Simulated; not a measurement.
A crystal relaxed with r2SCAN in a PAW code has space group R-3m:H (No. 166) and a = 4.121 Å, c = 26.591 Å.

```tsv
atom	site	x	y	z
Sr	6c	0.3333	0.6667	0.9146
B	3b	0.6667	0.3333	0.8333
Xx	3a	0.0000	0.0000	0.0000
N	6c	0.6667	0.3333	0.7829
```

The r2SCAN gap is indirect, 2.84 eV (L to Γ), below the direct gap of 3.31 eV at Γ. With HSE06 the valence top lies at L and the conduction bottom at Γ, 3.54 eV higher; the smallest vertical gap, at Γ, is 4.02 eV. With PBE the valence top lies at L and the conduction bottom at Γ, 2.46 eV higher; the smallest vertical gap, at Γ, is 2.93 eV. Meshes: r2SCAN 8×8×8, HSE06 4×4×4, PBE 8×8×8.

**Question.** Which element is Xx?
A. Cl
B. Br
C. H
D. F

**Answer.** B. Xx is Br: a 6-atom cell of Sr₂BN₂Br (R-3m) from a materials database. Around Sr lie 3 N at 2.52 Å and 3 Br at 3.29 Å; around B lie 2 N at 1.34 Å; around Br lie 6 Sr at 3.29 Å; around N lie 1 B at 1.34 Å and 3 Sr at 2.52 Å.

The values are computed, spin-unpolarised, and not measurements.

Spin-orbit coupling is left out.

Time and hardware: 7 timed runs behind this (inputs of 6 atoms) needed 4.7 to 83 s of wall time each (median 11 s), on 4 threads of Arm Neoverse V1. The hosts were shared with other jobs. The program was a development build.
